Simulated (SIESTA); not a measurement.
The system is TaF3.

```
CELL_PARAMETERS angstrom
3.90120 0.00000 0.00000
0.00000 3.90120 0.00000
0.00000 0.00000 3.90120
ATOMIC_POSITIONS crystal
Ta 0.00000 0.00000 0.00000
F 0.00000 0.00000 0.50000
F 0.00000 0.50000 0.00000
F 0.50000 0.00000 0.00000
```

```yaml
Program: SIESTA 5.4.2
Task: single point
Functional: PBEsol
Potentials_or_basis: PseudoDojo 0.4 standard (PBEsol files)
Basis: DZP (energy shift 0.003 Ry; two zetas on semicore shells)
Grid_cutoff: 800 Ry
Energy_shift: 0.003 Ry
k_mesh: 7 × 7 × 7
Occupations: fermi-dirac, width 0.05 eV
Spin: no spin polarisation
```

On this cell: pressure 23.8 GPa; largest force zero by symmetry; band gap on the k mesh none (metal or under the smearing width).

The same run follows on a disturbed copy (atoms moved at random, drawn with an rms of 0.05 Å):

```
Ta F
1.0
     3.90120    0.00000    0.00000
     0.00000    3.90120    0.00000
     0.00000    0.00000    3.90120
Ta F
1 3
Direct
  0.98840 0.99287 0.99852
  0.99815 0.98916 0.50636
  0.99607 0.50675 0.00910
  0.49141 0.98483 0.00771
```

Problem. What does the disturbed cell give?

Solution. The energy (extrapolated to zero smearing) moves by +21.5 meV/atom; pressure 24.3 GPa; largest force 2.411 eV/Å; band gap on the k mesh none (metal or under the smearing width).

Forces on the atoms (eV/Å):
```
Ta   0.613  1.911  1.337
F   -0.109  0.073 -1.131
F   -0.089 -2.102 -0.109
F   -0.414  0.115 -0.100
```

Stress tensor (GPa, compression positive):
```
23.85 -0.07 -0.20
-0.07 24.95 -0.14
-0.20 -0.14 24.14
```

Caveats: short orbitals over semicore shells can move pressures by several GPa; the basis of atomic orbitals isn't converged, which shifts pressures, moduli and gaps; so large a pressure means that the cell lies far from this level's equilibrium, or that cutoff or potentials fall short (some runs).

Time and hardware: of two timed runs behind this (PBEsol single point; inputs of 4 atoms), the shorter took 47 s of wall time and the longer 50 s, on one thread of Arm Neoverse V1. Launch command of the longer: `siesta < TaF3.fdf > TaF3.out 2>&1`. The hosts were shared, so the times are rough.
